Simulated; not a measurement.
**LaAl3Cu: single point with PBE**

LaAl3Cu:

```
La Cu Al
1.0
    -2.13993    2.13993    5.33419
     2.13993   -2.13993    5.33419
     2.13993    2.13993   -5.33419
La Cu Al
1 1 3
Direct
  0.99719 0.99719 0.00000
  0.63082 0.63082 0.00000
  0.74655 0.24655 0.50000
  0.24655 0.74655 0.50000
  0.40289 0.40289 0.00000
```

The cell comes from a database or a generator and needn't be the stable form of this composition.

```
Program             : unnamed code
Task                : single point
Functional          : PBE
Potentials or basis : built-in PAW
Cutoff              : 420 eV (not typed: the program's choice for these potentials)
k mesh              : 9 × 9 × 9
Occupations         : fermi-dirac, width 0.05 eV
Spin                : no spin polarisation
```

* Pressure: 1.1 GPa
* Largest force: 0.047 eV/Å
* Band gap on the k mesh: none (metal or under the smearing width)

Forces in eV/Å, atoms in the order of the input:
```
La   0.000  0.000 -0.036
Cu   0.000  0.000 -0.047
Al   0.000  0.000  0.034
Al   0.000  0.000  0.034
Al   0.000  0.000  0.014
```

Stress tensor (GPa, compression positive):
```
1.24 0.00 0.00
0.00 1.24 0.00
0.00 0.00 0.86
```

Levels at points of the mesh, in eV from the Fermi level:
| k point | band 15 | band 16 | band 17 | band 18 | band 19 | band 20 | band 21 | band 22 | band 23 | band 24 |
| --- | --- | --- | --- | --- | --- | --- | --- | --- | --- | --- |
| (0.00, 0.00, 0.00) | -3.23 | -2.79 | -1.44 | -1.44 | -0.97 | 0.65 | 1.37 | 1.37 | 1.83 | 2.30 |

It took 16 s on 2 threads of Arm Neoverse V1 (shared host), peak memory 0.49 GiB.

The run has no spin-orbit coupling, so splittings on La are missing.
